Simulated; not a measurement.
## Zn interstitial in LaZn2

All numbers are calculated (PBE, no spin polarisation, no spin-orbit coupling; PAW set soft_2, 420 eV, k-mesh 3×3×3), not measured.

The relaxed host crystal (no gap at this level of theory):

```yaml
crystal:
  lattice:
    - [-2.34529, 3.78540, 3.81420]
    - [2.34529, -3.78540, 3.81420]
    - [2.34529, 3.78540, -3.81420]
  atoms:
    - { symbol: La, position: [0.78872, 0.53872, 0.25000] }
    - { symbol: La, position: [0.21128, 0.46128, 0.75000] }
    - { symbol: Zn, position: [0.22418, 0.16459, 0.05959] }
    - { symbol: Zn, position: [0.60500, 0.16459, 0.44041] }
    - { symbol: Zn, position: [0.77582, 0.83541, 0.94041] }
    - { symbol: Zn, position: [0.39500, 0.83541, 0.55959] }
```

Supercell of 24 atoms, rows of the matrix [[-1,1,0],[1,1,2],[1,0,-1]] times the cell vectors; Zn interstitial at (0.167, 0.917, 0.250) in fractions of the cell above. Atoms are relaxed at the host's cell, from a start shaken by 0.05 Å near the defect.

Distances from the added Zn (Å), by shell of the perfect crystal:

```
shell      perfect crystal    relaxed, charge 0
 2 La                 2.37                 2.81
 4 Zn  2.40 (2.38 to 2.42)  2.50 (2.49 to 2.52)
 1 La                 2.88                 2.98
```

```tsv
charge	gap of the cell on the mesh (eV)
0	0.00
```

Formation energy of the neutral defect: 1.05 eV, taking atoms from and to the elements' standard states (no corrections for gases), so it belongs to those chemical potentials alone.

Caveats: small supercell, so energies and levels can be off by tenths of an eV; one random start near the defect, so other minima are possible.

Wall times, where recorded: PBE single point (24 atoms), 7.5 s; PBE cell relaxation (6 atoms), 31 s; PBE relaxation (25 atoms), 2.5 min. They ran on 8 threads of Intel Xeon Platinum 8375C (Ice Lake). Launch command: `dft run input.yaml --threads 8 --pin off --max-ram 14336MiB --backend cpu --events-out ev --progress --plain --runs-dir out`. This isn't a like-for-like benchmark. The machines were shared with other jobs. The program was a development build.
